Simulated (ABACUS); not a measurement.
B2W under changes of volume

One of the cells (8.030 Å³/atom); the others are scaled copies at fixed shape and fractional positions:

```
CELL_PARAMETERS angstrom
3.02000 0.00000 0.00000
-1.51000 2.61540 0.00000
0.00000 0.00000 3.05000
ATOMIC_POSITIONS crystal
W 0.00000 0.00000 0.00000
B 0.66667 0.33333 0.50000
B 0.33333 0.66667 0.50000
```

```yaml
Program: ABACUS 3.10.1
Functional: PBE
Potentials_or_basis: PseudoDojo NC SR 0.4.1 PBE standard
Cutoff: 1361 eV
Density_cutoff: 5442 eV
Basis: TZDP LCAO (the cutoffs set its grid)
k_mesh: 10 × 10 × 9
Occupations: fermi-dirac, width 0.05 eV
Spin: no spin polarisation
```

```tsv
volume (Å³/atom)	energy over the lowest point (meV/atom)	pressure (GPa)
7.548	242.39	72.4
7.709	176.11	60.1
7.870	121.54	49.0
8.030	77.59	38.9
8.191	43.24	29.8
8.351	?	?
8.512	0.00	13.9
```

Task: What does the run at 8.351 Å³/atom give?

Result: Energy over the lowest point 17.65 meV/atom; pressure 21.5 GPa.

Worked out: A Birch-Murnaghan fit of order 3 (a polynomial in V^(-2/3)) to the other rows has no minimum within the range. It gives 17.67 meV/atom at 8.351 Å³/atom, against the run's 17.65, and -dE/dV = 21.5 GPa, against 21.5.

Energies are extrapolated to zero smearing.

Caveats: the atomic orbitals were generated for these runs and aren't a published set; the basis of atomic orbitals isn't converged, which shifts pressures, moduli and gaps.

Cost: 7 timed runs behind this (PBE equation of state; inputs of 3 atoms) took 19 to 22 s of wall time each (median 21 s), on 4 MPI ranks of AMD EPYC 7B13 (Zen 3). Launch command: `OMP_NUM_THREADS=1 mpirun -np 4 abacus > log`. The hosts were shared with other jobs, which can slow a run.
